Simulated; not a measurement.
# GdTiSi (P4/nmm): zero-pressure volume and bulk modulus with BLYP + D3(BJ)

An exercise on one series of results from a longer session: the logs are not shown, and one member is left open.

Method: DFT BLYP + D3(BJ) with U = 6 eV on Gd 4f, scalar-relativistic, plane waves, PAW.

2 further runs of the same task are left out: 2 set aside as unsound or not needed.

### The system as given

Symmetry: P4mm, No. 99, tetragonal system. The conventional cell has a = 4.053 Å, b = 4.053 Å, c = 7.613 Å, α = 90.00°, β = 90.00°, γ = 90.00°. Around Gd (site symmetry 4mm) lie 5 Si at 3.00 to 3.22 Å and 4 Ti at 3.33 Å. Gd (site symmetry 4mm) is surrounded by 5 Si at 2.99 to 3.22 Å and 4 Ti at 3.32 Å. Ti (site symmetry 2mm) is surrounded by 4 Si at 2.68 to 2.69 Å and 4 Ti at 2.87 Å. Si (site symmetry 4mm) has 4 Ti at 2.68 Å and 5 Gd at 2.99 to 3.22 Å as nearest neighbours. Around Si (site symmetry 4mm) lie 4 Ti at 2.69 Å and 5 Gd at 3.00 to 3.22 Å.

As a file:

```cif
data_structure
_symmetry_space_group_name_H-M 'P 1'
_symmetry_Int_Tables_number 1
_cell_length_a 4.0531
_cell_length_b 4.0531
_cell_length_c 7.6134
_cell_angle_alpha 90.000
_cell_angle_beta 90.000
_cell_angle_gamma 90.000
_cell_volume 125.07
loop_
_atom_site_label
_atom_site_type_symbol
_atom_site_fract_x
_atom_site_fract_y
_atom_site_fract_z
_atom_site_occupancy
Gd1 Gd 0.50000 0.00000 0.65414 1
Gd2 Gd 0.00000 0.50000 0.34526 1
Ti1 Ti 0.00000 0.00000 0.00042 1
Ti2 Ti 0.50000 0.50000 0.00042 1
Si1 Si 0.50000 0.00000 0.23109 1
Si2 Si 0.00000 0.50000 0.76867 1
```

An earlier run on this cell at PBE+U (U_eff = 6 eV on Gd 4f) gave 1.07 GPa at 20.845 Å³/atom (6×6×4 mesh), a metal on this mesh, moments in the atoms' spheres Gd 7.17, -7.07; Ti -0.18 μB. The large moments point both ways.

The first run:

Contents of input.yaml:

```yaml
crystal:
  lattice:
    - [4.0530694579, 0.0, 0.0]
    - [0.0, 4.0530694579, 0.0]
    - [0.0, 0.0, 7.61337235]
  atoms:
    - { symbol: Gd, position: [0.5, 0.0, 0.6541370912], spin: 7.88 }
    - { symbol: Gd, position: [0.0, 0.5, 0.3452639481], spin: -7.77 }
    - { symbol: Ti, position: [0.0, 0.0, 0.0004154721] }
    - { symbol: Ti, position: [0.5, 0.5, 0.0004154721] }
    - { symbol: Si, position: [0.5, 0.0, 0.2310946408] }
    - { symbol: Si, position: [0.0, 0.5, 0.7686733758] }
basis:
  ecutwfc: 420
  ecutrho_ratio: 4
kpoints:
  mp_grid: { grid: [6, 6, 4] }
hamiltonian:
  xc: blyp
  dispersion: d3bj
  hubbard: { sites: [{ species: Gd, l: f, u_eff: 6.0 }] }
scf:
  occupations: { method: gaussian, width: 0.05 }
  lower_state_search: "off"
output:
  forces: true
  stress: true
  eigenvalues: true
  populations: true
magnetization:
  spin_polarized: true
relax:
  f_tol: 0.02
  max_steps: 40
  cell: { stress_tol: 0.2, fix: [volume] }
checkpoint:
  read: start.run
  write: ck
  compress: false
  write_wavefunctions: false
  write_every: 100000
```

start.run holds the state of a PBE+U run on this cell.

Started as:

```
> dft run input.yaml --threads 8 --pin off --max-ram 12288MiB --backend cpu --events-out ev --progress --plain --runs-dir out
```

Steps of the session up to this table: At the given cell; Stepping to 20.142 Å³/atom; Stepping to 19.634 Å³/atom; Volume × 0.98 of the new zero; Volume × 1.02 of the new zero; Volume × 0.96 of the new zero; Volume × 1.04 of the new zero.

One table of the session follows, with a row left open; its other results are not shown here.

It belongs to the step «Energy and pressure against volume». 

```
volume (Å³/atom)  energy (meV/atom)  pressure (GPa)
          18.848               9.48            4.11
          19.241               2.21            1.93
          19.634               0.00           -0.04
          20.026                  ?               ?
          20.419               8.89           -3.47
```

**Question.** Estimate the row for volume (Å³/atom) = 20.026.

Worked estimate for «energy (meV/atom)». A straight line through the neighbours (19.634, 0.00) and (20.419, 8.89) gives 0.00 + (8.89 − 0.00) × (20.026 − 19.634) / (20.419 − 19.634) = 4.44; a parabola fitted to 3 rows on both sides gives 2.22.

**Answer.** energy (meV/atom): 2.36; pressure (GPa): -1.85. In «energy (meV/atom)» the line misses by +2.08 and the parabola by -0.14.

To keep in mind: Warnings in the runs' records: filled band counts differ across k points.

Timing: 8 of the runs behind this (inputs of 6 atoms) took 29 to 45 s of wall time each (median 32 s), on 8 threads of Arm Neoverse V2. Of these: PBE+U fixed-volume relaxation, 37 s. The hosts were shared, so the times are rough. The program was a development build.
